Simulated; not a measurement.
Crystal: TaSe2.

```
CELL_PARAMETERS angstrom
3.50985 0.00000 0.00000
-1.75492 3.03962 0.00000
0.00000 0.00000 6.59960
ATOMIC_POSITIONS crystal
Ta 0.00000 0.00000 0.00000
Se 0.33333 0.66667 0.24661
Se 0.66667 0.33333 0.75339
```

The cell is a database's computed one.

Base run:

```yaml
Program: an electronic-structure code
Functional: PBEsol
Potentials_or_basis: built-in PAW
Cutoff: "420 eV (not typed: the program's choice for these potentials)"
k_mesh: 9 × 9 × 4
Occupations: fermi-dirac, width 0.05 eV
Spin: no spin polarisation
```

Its results: band gap on the k mesh none (metal or under the smearing width); pressure -2.6 GPa; largest force 0.021 eV/Å.

Problem. After a change of settings the same cell gave: band gap on the k mesh none (metal or under the smearing width); pressure 3.5 GPa; largest force 0.397 eV/Å. Which change was it?
A. k mesh from 9 × 9 × 4 to 7 × 7 × 3; spin from no spin polarisation to spin-orbit coupling, no magnetisation; potential files from those of the base run to others of the same set
B. functional from PBEsol to LDA
C. functional from PBEsol to RPBE
D. occupations from fermi-dirac, width 0.05 eV to gaussian, width 0.05 eV

Solution. C.

RPBE binds less tightly than PBEsol, so the same cell stands under more pressure.

Caveats: spin-orbit coupling is left out, which moves the levels of the heavy elements; this functional lacks dispersion, which binds the layers, so the pressure and a relaxed spacing across them are unreliable; the PAW data sets come from PBE, with cores solved anew for the run's functional, which leaves a small shift of forces and pressure.

Cost: 7 timed runs behind this (inputs of 3 atoms) took 1.1 to 54 s of wall time each (median 4.7 s), on 2 threads of various Arm Neoverse and Intel Xeon processors. Among them: LDA single point, 1.1 s; PBEsol single point, 1.5 s; RPBE band structure, 4.5 s; PBEsol band structure, 4.7 s; LDA band structure, 5 s; PBEsol band structure with spin-orbit coupling, 54 s. Each time covers all that its run computed. The hosts were shared, and the program was a development build.
